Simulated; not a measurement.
Runs of the program on FeSi2 (Linzhiite). The structure is tetragonal, space group P4/mmm (No. 123). The conventional cell has a = 2.684 Å, b = 2.684 Å, c = 5.128 Å, α = 90.00°, β = 90.00°, γ = 90.00°. Around Fe (site symmetry 4/mmm) lie 8 Si at 2.35 Å and 4 Fe at 2.68 Å. Around Si (site symmetry 4mm) lie 4 Fe at 2.35 Å and 5 Si at 2.36 to 2.68 Å.

```tsv
task	level	spin	U	fixed moment (μB)	k mesh	points for each segment of the path	hubbard projectors	double counting	gap on the mesh (eV)	pressure (GPa)	moment (μB)	largest force (eV/Å)
single point	PBEsol	collinear, ferromagnetic start	-	3.8	8 × 8 × 5	-	-	-	-	33.1	3.80	2.37
single point	PBEsol	collinear, program default start	-	0.0	8 × 8 × 5	-	-	-	-	(b)	0.00	0.23
band structure	PBEsol+U	collinear, ferromagnetic start	Fe d U = 8 eV	-	10 × 10 × 5	14	ortho-atomic (the default)	fll (the default)	none	(d)	2.14	2.05
band structure	PBEsol+U	collinear, ferromagnetic start	Fe d U = 5 eV	-	10 × 10 × 5	14	ortho-atomic (the default)	fll (the default)	none	(a)	1.28	0.55
band structure	PBEsol+U	collinear, ferromagnetic start	Fe d U = 4 eV	-	10 × 10 × 5	14	ortho-atomic (the default)	fll (the default)	none	6.1	1.25	(c)
```

Alike in all rows: potentials or basis built-in PAW; cell as given; cutoff (eV) 420; smearing fermi-dirac 0.05 eV.

Question: Estimate the missing entries.

Answer: (a) 7.6; (b) -1.5; (c) 0.46; (d) 26.3.

Caveats: the PAW data sets come from PBE, with cores solved anew for the run's functional, which leaves a small shift of forces and pressure; the magnetic or orbital state may not be the lowest (some runs); the U is typed as a test and isn't derived for this compound (some runs); the total moment is fixed, so each spin has its own Fermi level (some runs); forces of over 1 eV/Å show positions far from the minimum, so gaps and moduli don't describe the material at rest (some runs); the thresholds are loose for stress (some runs); the pressure on the cell as given is tens of GPa (some runs).

A gap of «none» marks a metal or a gap under the smearing width.

Wall times with 3 atoms in the input: PBEsol single point (2 runs), 2.1 to 4.3 s each; PBEsol+U band structure (3 runs), 41 s to 3.3 min each. They ran on 2 threads of AMD EPYC 7R43 (Zen 3). Launch command: `dft run input.yaml --threads 2 --pin off --max-ram 5632MiB --backend cpu --events-out ev --progress --plain --runs-dir out`. This isn't a like-for-like benchmark. The hosts were shared, so the times are rough. The program was a development build.
